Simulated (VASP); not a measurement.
A run of VASP 6.6.1 is set up as follows.

INCAR

```
  ALGO = Normal
  EDIFF = 1E-6
  ENCUT = 520
  GGA = PS
  ISIF = 2
  ISMEAR = 0
  ISPIN = 2
  LASPH = T
  LCHARG = F
  LMAXMIX = 6
  LORBIT = 11
  LREAL = F
  LWAVE = F
  MAGMOM = 6 6 0 0 0 0
  NBANDS = 45
  NELM = 150
  PREC = Accurate
  SIGMA = 0.05
```

The input KPOINTS:

```
k-points
0
Gamma
  5 5 3
```

File POSCAR:

```
TbSF
1.0
    3.8101997000      0.0000000000      0.0000000000
    0.0000000000      3.8101997000      0.0000000000
    0.0000000000      0.0000000000      6.8385994500
Tb S F
2 2 2
Direct
    0.5000000000      0.0000000000      0.2288700000
    0.0000000000      0.5000000000      0.7711300000
    0.5000000000      0.0000000000      0.6461000000
    0.0000000000      0.5000000000      0.3539000000
    0.0000000000      0.0000000000      0.0000000000
    0.5000000000      0.5000000000      0.0000000000
```

Potentials or basis: VASP PAW PBE potentials, release 64 (Tb, S, F).

Run with:

```bash
$ cat potpaw_PBE.64/Tb/POTCAR potpaw_PBE.64/S/POTCAR potpaw_PBE.64/F/POTCAR > POTCAR
$ mpirun -np 1 vasp_std > vasp.out
```

Problem. Estimate the pressure.

Solution. -3.5 GPa.

Problem. Estimate the band gap on the k mesh.

Solution. None (metal or under the smearing width).

Problem. Estimate the largest force.

Solution. 0.113 eV/Å.

Forces on the atoms (eV/Å):
```
Tb   0.000  0.000 -0.035
Tb   0.000  0.000  0.035
S    0.000  0.000 -0.113
S    0.000  0.000  0.113
F    0.000  0.000  0.000
F    0.000  0.000  0.000
```

Caveat: the magnetic or orbital state may not be the lowest; the PAW data sets were made with another functional, which shifts forces and pressure a little; spin-orbit coupling is left out, which moves the levels of the heavy elements; without U or exact exchange the f levels are misplaced, which can close gaps and shift moments and volumes. With open d or f shells a metallic result of PBEsol can be an artefact of self-interaction; +U or a hybrid may open a gap.

The PBEsol single point behind this (6 atoms in its input) needed 5.6 min on one MPI rank of Intel Xeon Platinum 8559C (Emerald Rapids). The host was shared with other jobs.
